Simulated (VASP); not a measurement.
Crystal: ScF3.

```
Sc F
1.0
     4.01245    0.00000    0.00000
     0.00000    4.01245    0.00000
     0.00000    0.00000    4.01245
Sc F
1 3
Direct
  0.00000 0.00000 0.00000
  0.50000 0.00000 0.00000
  0.00000 0.50000 0.00000
  0.00000 0.00000 0.50000
```

The cell was relaxed by an earlier calculation.

Base run:

```yaml
Program: VASP 6.6.1
Functional: revPBE
Potentials_or_basis: VASP PAW PBE potentials, release 64 (Sc_sv, F)
Cutoff: 520 eV
k_mesh: 5 × 5 × 5
Occupations: fermi-dirac, width 0.02 eV
Spin: no spin polarisation
```

Its results: band gap on the k mesh 6.42 eV, indirect (least direct gap 6.88 eV); pressure 6.5 GPa.

The run is repeated on the same cell with these changes: functional from revPBE to PBE; further incar settings from ALGO = Normal; EDIFF = 1e-08; NBANDS = 24 to ALGO = Fast; EDIFF = 1e-07; NBANDS = 24. What comes out?

Band gap on the k mesh 6.38 eV, indirect (least direct gap 6.84 eV); pressure 4.2 GPa.

Caveats: an odd mesh through Γ misses points on the zone boundary, where band edges often lie; the PAW data sets were made with another functional, which shifts forces and pressure a little (some runs).

Cost: of two timed runs behind this (inputs of 4 atoms), the shorter took 23 s of wall time and the longer 25 s, on one MPI rank of AMD EPYC 7R43 (Zen 3). Of these: PBE single point, 23 s. Launch command: `mpirun -np 1 vasp_std > vasp.out`. The hosts were shared with other jobs.
